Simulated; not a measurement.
YSb2: the effect of Hubbard term

YSb2:

```
Sb Y
1.0
     1.80125   -3.18501    0.00000
     1.80125    3.18501    0.00000
     0.00000    0.00000    7.51645
Sb Y
2 1
Direct
  0.00000 0.50000 0.32623
  0.50000 0.00000 0.67376
  0.00000 0.00000 0.00000
```

The cell comes from a database or a generator and needn't be the stable form of this composition.

Alike in all runs:

- Program: an electronic-structure code
- Task: band structure
- Functional: PBE
- Potentials or basis: built-in PAW
- Cutoff: 420 eV (not typed: the program's choice for these potentials)
- k mesh: 9 × 9 × 4
- Occupations: fermi-dirac, width 0.05 eV
- Spin: no spin polarisation
- Path: [["G", "X", "S", "R", "A", "Z", "G", "Y", "X1", "A1", "T", "Y"], ["Z", "T"]]
- Points for each segment of the path: 14
- Hubbard projectors: ortho-atomic (the default)
- Double counting: fll (the default)

```csv
Hubbard term,pressure (GPa),largest force (eV/Å)
none,-0.1,0.07
Y d U = 1 eV,0.6,0.01
Y d U = 2 eV,1.5,0.06
Y d U = 3 eV,2.4,0.13
Y d U = 4 eV,?,?
Y d U = 5 eV,4.4,0.30
Y d U = 6 eV,5.5,0.40
Y d U = 8 eV,8.1,0.61
```

What does the run with Hubbard term Y d U = 4 eV give?

Pressure 3.3 GPa; largest force 0.22 eV/Å.

Worked out: A parabola through the other rows of the pressure, of slope 1.02 GPa per eV there, gives 3.3 GPa, against the run's 3.3. A parabola through the other rows of the largest force, of slope 0.0744 eV/Å per eV there, gives 0.20 eV/Å, against the run's 0.22.

Caveats: U without spin polarisation on a metal has little footing (some runs); the U is typed as a test and isn't derived for this compound (some runs).

Wall time of the runs with 3 atoms in the input: PBE+U band structure (7 runs), 21 to 28 s each; PBE band structure, 24 s. They ran on 2 threads of Arm Neoverse V1. Launch command: `dft run input.yaml --threads 2 --pin off --max-ram 5632MiB --backend cpu --events-out ev --progress --plain --runs-dir out`. This isn't a like-for-like benchmark. The hosts were shared, so the times are rough. The program was a development build.
